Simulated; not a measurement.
The system is PbSe (Clausthalite).

```
Pb Se
1.0
     0.00000    3.06065    3.06065
     3.06065    0.00000    3.06065
     3.06065    3.06065    0.00000
Pb Se
1 1
Direct
  0.00000 0.00000 0.00000
  0.50000 0.50000 0.50000
```

| Quantity | Value |
| --- | --- |
| Program | unnamed code |
| Task | relaxation of cell and atoms |
| Functional | RPBE |
| Dispersion | D3(BJ) |
| Potentials or basis | all-electron LAPW, scalar-relativistic |
| Basis error allowed | 0.001 eV/atom |
| k mesh | 8 × 8 × 8 |
| Occupations | fermi-dirac, width 0.05 eV |
| Spin | no spin polarisation |

At the start: volume 28.67 Å³/atom.

Question: Where does the relaxation end?

Answer: Over 6 steps the energy falls by 190.5 meV/atom and the volume is 23.69 Å³/atom (-17.4 %); space group Fm-3m (No. 225, to 0.05 Å).

Step by step:
| step | energy change (eV) | largest force (eV/Å) | volume (Å³) |
| --- | --- | --- | --- |
| 1 | 0.0000 | 0.0000 | 57.34 |
| 2 | -0.3612 | 0.0000 | 49.36 |
| 3 | -0.3772 | 0.0000 | 46.56 |
| 4 | -0.3811 | 0.0000 | 47.45 |
| 5 | -0.3811 | 0.0000 | 47.39 |
| 6 | -0.3811 | 0.0000 | 47.39 |

Final structure:
```cif
data_structure
_symmetry_space_group_name_H-M 'P 1'
_symmetry_Int_Tables_number 1
_cell_length_a 4.0619
_cell_length_b 4.0619
_cell_length_c 4.0619
_cell_angle_alpha 60.000
_cell_angle_beta 60.000
_cell_angle_gamma 60.000
_cell_volume 47.39
loop_
_atom_site_label
_atom_site_type_symbol
_atom_site_fract_x
_atom_site_fract_y
_atom_site_fract_z
_atom_site_occupancy
Pb1 Pb 0.00000 0.00000 0.00000 1
Se1 Se 0.50000 0.50000 0.50000 1
```

The cell as given is a measured one (28.67 Å³/atom); RPBE+D3(BJ) puts the equilibrium volume -17.4 % from it, thermal expansion not counted.

Caveat: the volume moved by over 15 %; the volume moved by -17 % from the deposited cell, more than functionals usually miss.

Time and hardware: the RPBE+D3(BJ) cell relaxation behind this (2 atoms in its input) took 36 s (wall time) on one thread of Arm Neoverse V1, with a peak memory of 0.32 GiB. Launch command: `dft run input.yaml --threads 1 --pin off --max-ram 3072MiB --backend cpu --events-out ev --progress --plain --runs-dir out`. The host was shared, so the time is rough. The program was a development build.
